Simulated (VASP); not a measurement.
# LiHF2 in VASP: how settings move the PBE single point

Aim: see what changed inputs do to the PBE single point of LiHF2 built on the database structure prototype, under -2.7 % equal strain in all directions.

Program: VASP 6.6.1. PAW datasets, plane waves. Computed at 0 K without zero-point motion; spin polarisation is off (in the reference).

**1. Starting point**

The cell comes from an earlier relaxation with r2SCAN+rVV10 in another program, then strained, with the atoms relaxed again. Some of the altered inputs switch spin polarisation on.

The symmetry is R-3m (No. 166, trigonal); conventional cell a = 2.857 Å, c = 12.744 Å, 7.51 Å³ an atom. Around Li lie 6 F at 1.93 Å; around H lie 2 F at 1.12 Å; around F lie 1 H at 1.12 Å.

Coordinates:

```xyz
4
Lattice="2.4616 -1.4284 -0.2501 2.4616 1.4284 -0.2501 -2.8490 0.0000 4.5595" Properties=species:S:1:pos:R:3 pbc="T T T"
Li    0.0000    0.0000    0.0000
H    -1.4245    0.0000    2.2797
F    -1.3092    0.0000    3.3937
F     3.3833    0.0000    0.6656
```

**2. The reference run**

Input file INCAR:

```
ENCUT = 520.000000
SIGMA = 0.020000
EDIFF = 1.00e-07
GGA = PE
PREC = Accurate
IBRION = -1
ISIF = 2
ISMEAR = -1
NBANDS = 17
NELM = 120
NSW = 0
LASPH = .TRUE.
LCHARG = .FALSE.
LWAVE = .FALSE.
LREAL = .FALSE.
```

Input file KPOINTS:

```
KPOINTS created by Atomic Simulation Environment
0
Gamma
10 10 6
0 0 0
```

Input file POSCAR:

```
Li H  F
 1.0000000000000000
     2.4615909196999999   -1.4284334511000001   -0.2500971740000000
     2.4615909196999999    1.4284334511000001   -0.2500971740000000
    -2.8490365447000001    0.0000000000000000    4.5594951999999997
 Li  H   F
   1   1   2
Cartesian
  0.0000000000000000  0.0000000000000000  0.0000000000000000
 -1.4245182723499998  0.0000000000000000  2.2797475999999999
 -1.3091998130710529  0.0000000000000000  3.3936635646604252
  3.3833451077710519 -0.0000000000000000  0.6656372873395755
```

A file KPOINTS_OPT adds named points for the levels; it doesn't enter the self-consistent loop.

Potentials: the recommended PBE PAW datasets, 18 valence electrons.

Launch:

```console
> mpirun -np 1 vasp_std
```

The closing lines of the self-consistent loop in OSZICAR:

```text
DAV:  13    -0.180591277926E+02    0.11946E-06   -0.78529E-07  8147   0.871E-03    0.115E-03
DAV:  14    -0.180591278952E+02   -0.10263E-06   -0.10085E-07  5420   0.294E-03    0.204E-04
DAV:  15    -0.180591278978E+02   -0.26009E-08   -0.51019E-09  3202   0.696E-04
   1 F= -.18059128E+02 E0= -.18059128E+02  d E =-.274365E-12
```

It took 84 s on 1 MPI rank of Intel Xeon Platinum 8488C, shared host; peak memory 0.25 GiB.

Values of the reference: energy (σ→0) -18.0591 eV, pressure 11.62 GPa, gap on the mesh 8.85 eV.

**3. Altered input 1**

Input file INCAR:

```
ENCUT = 520.000000
EDIFF = 1.00e-07
GGA = PE
PREC = Accurate
IBRION = -1
ISIF = 2
NBANDS = 17
NELM = 120
NSW = 0
LASPH = .TRUE.
LCHARG = .FALSE.
LWAVE = .FALSE.
LREAL = .FALSE.
NELECT = 18.02
ISMEAR = 2
SIGMA = 0.3
```

KPOINTS is that of step 2.

POSCAR is that of step 2.

Launch:

```console
> mpirun -np 1 vasp_std
```

Standard output, without the iteration lines:

```text
POSCAR found type information on POSCAR LiH F
 POSCAR found :  3 types and       4 ions
 LDA part: xc-table for (Slater+PW92), standard interpolation
 POSCAR, INCAR and KPOINTS ok, starting setup
 FFT: planning ... GRIDC
 FFT: planning ... GRID_SOFT
 FFT: planning ... GRID
 WAVECAR not read
 entering main loop
 the old and the new charge density differ
    0.673E+00
 -----------------------------------------------------------------------------
|                                                                             |
|           W    W    AA    RRRRR   N    N  II  N    N   GGGG   !!!           |
|           W    W   A  A   R    R  NN   N  II  NN   N  G    G  !!!           |
|           W    W  A    A  R    R  N N  N  II  N N  N  G       !!!           |
|           W WW W  AAAAAA  RRRRR   N  N N  II  N  N N  G  GGG   !            |
|           WW  WW  A    A  R   R   N   NN  II  N   NN  G    G                |
|           W    W  A    A  R    R  N    N  II  N    N   GGGG   !!!           |
|                                                                             |
|     The electronic self-consistency was not achieved in the given           |
|     number of steps (NELM). The forces and other quantities evaluated       |
|     might not be reliable so examine the results carefully. If you find     |
|     spurious results, we suggest increasing NELM, if you were close to      |
|     convergence or switching to a different ALGO or adjusting the           |
|     density mixing parameters otherwise.                                    |
|                                                                             |
 -----------------------------------------------------------------------------
```

OSZICAR:

```text
N       E                     dE             d eps       ncg     rms          rms(c)
DAV:   1     0.788800076855E+02    0.78880E+02   -0.97541E+03  5928   0.106E+03
DAV:   2    -0.156841582815E+02   -0.94564E+02   -0.92281E+02  7563   0.254E+02
DAV:   3    -0.192928432574E+02   -0.36087E+01   -0.33823E+01  7255   0.431E+01
DAV:   4    -0.193702836207E+02   -0.77440E-01   -0.77372E-01  6767   0.708E+00
DAV:   5    -0.193721367246E+02   -0.18531E-02   -0.18529E-02  6949   0.900E-01    0.673E+00
DAV:   6    -0.179523168320E+02    0.14198E+01   -0.23463E+00  5990   0.141E+01    0.206E+00
DAV:   7    -0.179207462798E+02    0.31571E-01   -0.11141E-01  7677   0.295E+00    0.131E+00
DAV:   8    -0.180945763658E+02   -0.17383E+00   -0.43111E-02  7188   0.213E+00    0.221E-01
DAV:   9    -0.179212461166E+02    0.17333E+00   -0.84226E-03  6418   0.741E-01    0.188E-01
DAV:  10    -0.180965200647E+02   -0.17527E+00   -0.17701E-03  6377   0.427E-01    0.919E-02
[... 100 lines left out ...]
DAV: 111    -0.179205226128E+02    0.90401E-06   -0.29199E-06  6310   0.144E-02    0.928E-03
DAV: 112    -0.180967340763E+02   -0.17621E+00   -0.40865E-06  5894   0.168E-02    0.878E-02
DAV: 113    -0.179205430330E+02    0.17619E+00   -0.22934E-04  5861   0.125E-01    0.511E-02
DAV: 114    -0.179205260722E+02    0.16961E-04   -0.81161E-05  5858   0.738E-02    0.233E-02
DAV: 115    -0.179205226941E+02    0.33782E-05   -0.20209E-05  6010   0.368E-02    0.103E-02
DAV: 116    -0.180967308707E+02   -0.17621E+00   -0.33446E-06  6354   0.154E-02    0.858E-02
DAV: 117    -0.179205452761E+02    0.17619E+00   -0.23442E-04  5863   0.126E-01    0.535E-02
DAV: 118    -0.179205258820E+02    0.19394E-04   -0.97373E-05  5857   0.809E-02    0.230E-02
DAV: 119    -0.179205226314E+02    0.32506E-05   -0.21299E-05  6051   0.378E-02    0.986E-03
DAV: 120    -0.180967306195E+02   -0.17621E+00   -0.27423E-06  6537   0.141E-02
   1 F= -.18096731E+02 E0= -.18099436E+02  d E =0.108211E-01
```

OUTCAR, selected sections:

```text
k-points           NKPTS =    172   k-points in BZ     NKDIM =    172   number of bands    NBANDS=     17

   NELECT =      18.0200    total number of electrons

   dimension x,y,z NGX =    24 NGY =   24 NGZ =   40
   dimension x,y,z NGXF=    48 NGYF=   48 NGZF=   80

  energy-cutoff  :      520.00
  volume of cell :       30.03
      direct lattice vectors                 reciprocal lattice vectors
     2.461590920 -1.428433451 -0.250097174     0.216890031 -0.350033808  0.135525447
     2.461590920  1.428433451 -0.250097174     0.216890031  0.350033808  0.135525447
    -2.849036545  0.000000000  4.559495200     0.023793680  0.000000000  0.234190193

 k-points in reciprocal lattice and weights: KPOINTS created by Atomic Simulation Env
   0.00000000  0.00000000  0.00000000       0.002
   0.10000000 -0.00000000  0.00000000       0.007
   0.20000000 -0.00000000  0.00000000       0.007
   0.30000000  0.00000000 -0.00000000       0.007
   0.40000000  0.00000000 -0.00000000       0.007
   0.50000000  0.00000000  0.00000000       0.003
   0.10000000  0.10000000  0.00000000       0.003
   0.20000000  0.10000000  0.00000000       0.007
[... 164 more k-points ...]

 E-fermi :  -2.0456

 k-point     1 :       0.0000    0.0000    0.0000
  band No.  band energies     occupation
      1     -42.4197      2.00000
      2     -23.5612      2.00000
      3     -21.9024      2.00000
      4      -8.2366      2.00000
      5      -2.5520      2.00097
      6      -2.5515      2.00108
      7      -2.3765      2.09168
      8      -2.3762      2.09183
      9      -2.3607      2.09821
     10       6.6930      0.00000
     11      11.5081      0.00000
     12      16.1395      0.00000
     13      17.1257      0.00000
     14      18.9694      0.00000
     15      18.9700      0.00000
     16      22.7836      0.00000
     17      22.7875      0.00000

 k-point     2 :       0.1000   -0.0000    0.0000
  band No.  band energies     occupation
      1     -42.4155      2.00000
      2     -23.5174      2.00000
      3     -21.8979      2.00000
      4      -8.1504      2.00000
      5      -2.7704      1.99472
      6      -2.6980      1.99123
      7      -2.6813      1.99063
      8      -2.3475      2.10179
      9      -2.3122      2.09958
     10       7.0537      0.00000
     11      11.8154      0.00000
     12      16.0365      0.00000
     13      16.9610      0.00000
     14      18.8882      0.00000
     15      18.9307      0.00000
     16      20.4762      0.00000
     17      23.0666      0.00000

[... the tables of k-points 3 to 172 left out ...]

  Total        2.2455285      2.2314182      3.6688628      0.0000000      0.0000000      0.1498411
  in kB      119.8096995    119.0568468    195.7513969      0.0000000      0.0000000      7.9947428
  external PRESSURE =     144.8726478 kB  Pullay stress =       0.0000000 kB

 POSITION                                       TOTAL-FORCE (eV/Angst)
 -----------------------------------------------------------------------------------
      0.00000      0.00000      0.00000         0.000000      0.000000      0.000000
     -1.42452      0.00000      2.27975         0.000000      0.000000      0.000000
     -1.30920      0.00000      3.39366         0.016630      0.000000      0.157072
      3.38335      0.00000      0.66564        -0.016630      0.000000     -0.157072
 -----------------------------------------------------------------------------------
    total drift:                               -0.000000     -0.000000      0.000000

  FREE ENERGIE OF THE ION-ELECTRON SYSTEM (eV)
  ---------------------------------------------------
  free  energy   TOTEN  =       -18.0967306195 eV

  energy  without entropy=      -18.1075517097  energy(sigma->0) =      -18.09943589
```

Wall time 7.5 min (1 MPI rank of Intel Xeon Platinum 8488C, shared host); peak memory 0.22 GiB.

Changed: NELECT = 18.02, ISMEAR = 2, SIGMA = 0.3. It does not converge.

**4. Altered input 2**

Input file INCAR:

```
ENCUT = 520.000000
SIGMA = 0.020000
GGA = PE
PREC = Accurate
IBRION = -1
ISIF = 2
ISMEAR = -1
NBANDS = 17
NSW = 0
LASPH = .TRUE.
LCHARG = .FALSE.
LWAVE = .FALSE.
LREAL = .FALSE.
ISPIN = 2
MAGMOM = 2 2 2 -2
EDIFF = 0.0001
NELM = 80
```

KPOINTS is that of step 2.

POSCAR is that of step 2.

Launch:

```console
> mpirun -np 1 vasp_std
```

Standard output, without the iteration lines:

```text
POSCAR found type information on POSCAR LiH F
 POSCAR found :  3 types and       4 ions
 LDA part: xc-table for (Slater+PW92), standard interpolation
 POSCAR, INCAR and KPOINTS ok, starting setup
 FFT: planning ... GRIDC
 FFT: planning ... GRID_SOFT
 FFT: planning ... GRID
 WAVECAR not read
 entering main loop
```

OSZICAR:

```text
N       E                     dE             d eps       ncg     rms          rms(c)
DAV:   1     0.966310757247E+02    0.96631E+02   -0.10024E+04 11856   0.107E+03
DAV:   2     0.319449106305E+00   -0.96312E+02   -0.93705E+02 15203   0.260E+02
DAV:   3    -0.328831386857E+01   -0.36078E+01   -0.35859E+01 14567   0.446E+01
DAV:   4    -0.339720014203E+01   -0.10889E+00   -0.10879E+00 14154   0.836E+00
DAV:   5    -0.340071281330E+01   -0.35127E-02   -0.35124E-02 14277   0.117E+00    0.297E+01
DAV:   6    -0.162668127180E+02   -0.12866E+02   -0.30289E+01 16640   0.340E+01    0.108E+01
DAV:   7    -0.180045546668E+02   -0.17377E+01   -0.22153E+00 16668   0.117E+01    0.249E+00
DAV:   8    -0.180483736323E+02   -0.43819E-01   -0.11950E-01 14547   0.324E+00    0.121E+00
DAV:   9    -0.180548585059E+02   -0.64849E-02   -0.15714E-02 13593   0.142E+00    0.387E-01
DAV:  10    -0.180579715384E+02   -0.31130E-02   -0.43068E-03 13642   0.630E-01    0.153E-01
DAV:  11    -0.180588655931E+02   -0.89405E-03   -0.57352E-04 13082   0.235E-01    0.621E-02
DAV:  12    -0.180590476270E+02   -0.18203E-03   -0.99654E-05 11091   0.947E-02    0.282E-02
DAV:  13    -0.180591180350E+02   -0.70408E-04   -0.50881E-05  9269   0.655E-02
   1 F= -.18059118E+02 E0= -.18059118E+02  d E =-.272684E-12  mag=     0.0000
```

From OUTCAR:

```text
k-points           NKPTS =    172   k-points in BZ     NKDIM =    172   number of bands    NBANDS=     17

   NELECT =      18.0000    total number of electrons

   dimension x,y,z NGX =    24 NGY =   24 NGZ =   40
   dimension x,y,z NGXF=    48 NGYF=   48 NGZF=   80

  energy-cutoff  :      520.00
  volume of cell :       30.03
      direct lattice vectors                 reciprocal lattice vectors
     2.461590920 -1.428433451 -0.250097174     0.216890031 -0.350033808  0.135525447
     2.461590920  1.428433451 -0.250097174     0.216890031  0.350033808  0.135525447
    -2.849036545  0.000000000  4.559495200     0.023793680  0.000000000  0.234190193

 k-points in reciprocal lattice and weights: KPOINTS created by Atomic Simulation Env
   0.00000000  0.00000000  0.00000000       0.002
   0.10000000 -0.00000000  0.00000000       0.007
   0.20000000 -0.00000000  0.00000000       0.007
   0.30000000  0.00000000 -0.00000000       0.007
   0.40000000  0.00000000 -0.00000000       0.007
   0.50000000  0.00000000  0.00000000       0.003
   0.10000000  0.10000000  0.00000000       0.003
   0.20000000  0.10000000  0.00000000       0.007
[... 164 more k-points ...]

 E-fermi :  -1.6245

 k-point     1 :       0.0000    0.0000    0.0000
  band No.  band energies     occupation
      1     -42.4023      1.00000
      2     -23.5562      1.00000
      3     -21.8970      1.00000
      4      -8.2280      1.00000
      5      -2.5466      1.00000
      6      -2.5462      1.00000
      7      -2.3707      1.00000
      8      -2.3704      1.00000
      9      -2.3554      1.00000
     10       6.7247      0.00000
     11      11.5346      0.00000
     12      16.1639      0.00000
     13      17.1441      0.00000
     14      18.9953      0.00000
     15      18.9959      0.00000
     16      22.8085      0.00000
     17      22.8125      0.00000

 k-point     2 :       0.1000   -0.0000    0.0000
  band No.  band energies     occupation
      1     -42.3981      1.00000
      2     -23.5124      1.00000
      3     -21.8925      1.00000
      4      -8.1419      1.00000
      5      -2.7644      1.00000
      6      -2.6923      1.00000
      7      -2.6749      1.00000
      8      -2.3424      1.00000
      9      -2.3066      1.00000
     10       7.0847      0.00000
     11      11.8416      0.00000
     12      16.0637      0.00000
     13      16.9760      0.00000
     14      18.9141      0.00000
     15      18.9565      0.00000
     16      20.5092      0.00000
     17      23.0905      0.00000

[... the tables of k-points 3 to 172 left out ...]

  Total        1.7080671      1.6942451      3.1425926      0.0000000      0.0000000      0.1511344
  in kB       91.1335583     90.3960906    167.6723642      0.0000000      0.0000000      8.0637417
  external PRESSURE =     116.4006710 kB  Pullay stress =       0.0000000 kB

 POSITION                                       TOTAL-FORCE (eV/Angst)
 -----------------------------------------------------------------------------------
      0.00000      0.00000      0.00000         0.000017      0.000000      0.000033
     -1.42452      0.00000      2.27975        -0.000001      0.000000     -0.000013
     -1.30920      0.00000      3.39366         0.016538      0.000000      0.156474
      3.38335      0.00000      0.66564        -0.016553      0.000000     -0.156495
 -----------------------------------------------------------------------------------
    total drift:                                0.000030     -0.000000      0.000266

  FREE ENERGIE OF THE ION-ELECTRON SYSTEM (eV)
  ---------------------------------------------------
  free  energy   TOTEN  =       -18.0591180350 eV

  energy  without entropy=      -18.0591180350  energy(sigma->0) =      -18.05911804
```

It took 2.5 min on 1 MPI rank of Intel Xeon Platinum 8488C, shared host; peak memory 0.26 GiB.

Changed: ISPIN = 2, MAGMOM = 2 2 2 -2, EDIFF = 0.0001, NELM = 80. VASP runs to the end. Against the reference the energy moves by less than 0.1 meV/atom. The run starts with moments and ends with 0.00 μB a cell; with opposed starts a zero total doesn't show whether local moments remain.

**5. Altered input 3**

INCAR, as its differences from that of step 2:

```diff
@@ -15 +15,3 @@
 LREAL = .FALSE.
+ISYM = 3
+ALGO = VeryFast
```

KPOINTS is that of step 2.

POSCAR is that of step 2.

Launch:

```console
> mpirun -np 1 vasp_std
```

Standard output, without the iteration lines:

```text
POSCAR found type information on POSCAR LiH F
 POSCAR found :  3 types and       4 ions
 LDA part: xc-table for (Slater+PW92), standard interpolation
 POSCAR, INCAR and KPOINTS ok, starting setup
 FFT: planning ... GRIDC
 FFT: planning ... GRID_SOFT
 FFT: planning ... GRID
 WAVECAR not read
 entering main loop
|                     _     ____    _    _    _____     _                     |
|                    | |   | |_) | | |  | | | |  __    | |                    |
|                    |_|   |  _ <  | |  | | | | |_ |   |_|                    |
|                     _    | |_) | | |__| | | |__| |    _                     |
|                                                                             |
|                                                                             |
|     internal error in CHECK_FULL_KPOINTS: KPOINTS_FULL not properly         |
|     initialised                                                             |
|                                                                             |
|     If you are not a developer, you should not encounter this problem.      |
|     Please submit a bug report.                                             |
|                                                                             |
 -----------------------------------------------------------------------------

1
```

OSZICAR:

```text
N       E                     dE             d eps       ncg     rms          rms(c)
RMM:   1     0.162326198926E+03    0.16233E+03   -0.65194E+03  2924   0.828E+02
RMM:   2     0.368263023278E+02   -0.12550E+03   -0.15266E+03  2924   0.220E+02
RMM:   3    -0.118546815422E+02   -0.48681E+02   -0.32569E+02  2924   0.115E+02
RMM:   4    -0.181194994328E+02   -0.62648E+01   -0.43607E+01  2924   0.489E+01
RMM:   5    -0.189152016342E+02   -0.79570E+00   -0.71969E+00  2924   0.197E+01
RMM:   6    -0.191005630415E+02   -0.18536E+00   -0.26375E+00  2924   0.112E+01
RMM:   7    -0.192177667676E+02   -0.11720E+00   -0.14371E+00  2924   0.704E+00
RMM:   8    -0.188330289139E+02    0.38474E+00   -0.61541E+00  2924   0.750E+00
RMM:   9    -0.190500105439E+02   -0.21698E+00   -0.12260E+00  9781   0.416E+00
RMM:  10    -0.191045050489E+02   -0.54495E-01   -0.45380E-01 10651   0.243E+00
RMM:  11    -0.191271982159E+02   -0.22693E-01   -0.15893E-01 10638   0.155E+00
RMM:  12    -0.191367781690E+02   -0.95800E-02   -0.62699E-02 10558   0.105E+00
```

Run time: 39 s. Hardware: 1 MPI rank of Intel Xeon Platinum 8488C, shared host; peak memory 0.19 GiB.

Changed: ISYM = 3, ALGO = VeryFast. VASP stops with an error.

**6. Side by side**

| run | changed | ending | energy change (meV/atom) | pressure (GPa) | gap on the mesh (eV; negative: overlap) | electronic steps | time | usable |
| --- | --- | --- | --- | --- | --- | --- | --- | --- |
| ref. | – | converged | 0 | 11.6 | 8.85 | 15 | 84 s | yes |
| 1 | NELECT = 18.02, ISMEAR = 2, SIGMA = 0.3 | not converged | – | – | – | 120 | 7.5 min | no |
| 2 | ISPIN = 2, MAGMOM = 2 2 2 -2, EDIFF = 0.0001, NELM = 80 | converged | 0.0 | 11.6 | – | 13 | 2.5 min | yes |
| 3 | ISYM = 3, ALGO = VeryFast | crashed | – | – | – | 12 | 39 s | no |

**Reading.** Of 3 altered inputs, 2 gave no result, 1 gave usable results.
